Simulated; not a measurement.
YZn: elastic constants from stress and strain

```
CELL_PARAMETERS angstrom
0.00000 2.96299 2.96299
2.96299 0.00000 2.96299
2.96299 2.96299 0.00000
ATOMIC_POSITIONS crystal
Y 0.00000 0.00000 0.00000
Zn 0.50000 0.50000 0.50000
```

Atoms are numbered in the order listed.

Conventional cell: a = 5.926 Å, b = 5.926 Å, c = 5.926 Å, α = 90.00°, β = 90.00°, γ = 90.00°. Y (atom 1) has 6 Zn at 2.96 Å as nearest neighbours. Zn (atom 2) has 6 Y at 2.96 Å as nearest neighbours.

Structure from Materials Project entry mp-179 (possibly hypothetical), not relaxed further.

Spin polarisation is left out, and whether a magnetic state lies lower isn't shown here.

Computed with an electronic-structure code, DFT, r2SCAN, all-electron LAPW, scalar-relativistic.

Numerical set-up: a Γ-centred 11×11×11 k mesh, Fermi–Dirac smearing of 0.05 eV, basis error target 0.5 meV/atom, no spin polarisation.

The unstrained cell is at -0.80 GPa. Large strains and very small stresses are left out. Each strain is applied once, with fractional coordinates held (clamped ions), and σ below is the change of stress, positive in tension. One finite strain gives stress–strain coefficients at this pressure with an error of the order of the strain times third-order constants, a few per cent for each per cent of strain. In a metal the k mesh adds noise of tens of per cent to soft shears.

Question: Estimate the stiffness probed by this change, and the stress that it gives: x and y strained by -1 %, z held.

Answer: σxx = -1.60 GPa, σzz = -0.16 GPa and εxx = εyy = -0.0100, so C12 = σzz/(2εxx) = 8 GPa and C11 + C12 = σxx/εxx = 160 GPa.

Question: What do those two numbers (x and y strained by -1 %, z held) give for C11, and is the cell stable to tetragonal shear?

Answer: C11 = 160 − 8 = 152 GPa and C11 − C12 = 144 GPa: positive, so stable to it.

Timing: of two timed runs behind this (inputs of 2 atoms), the shorter took 17 s of wall time and the longer 29 s, on one thread (processor not recorded). Launch command of the longer: `dft run input.yaml --threads 1 --pin off --max-ram 2048MiB --backend cpu --events-out ev --progress --plain --runs-dir out`. The program was a development build.
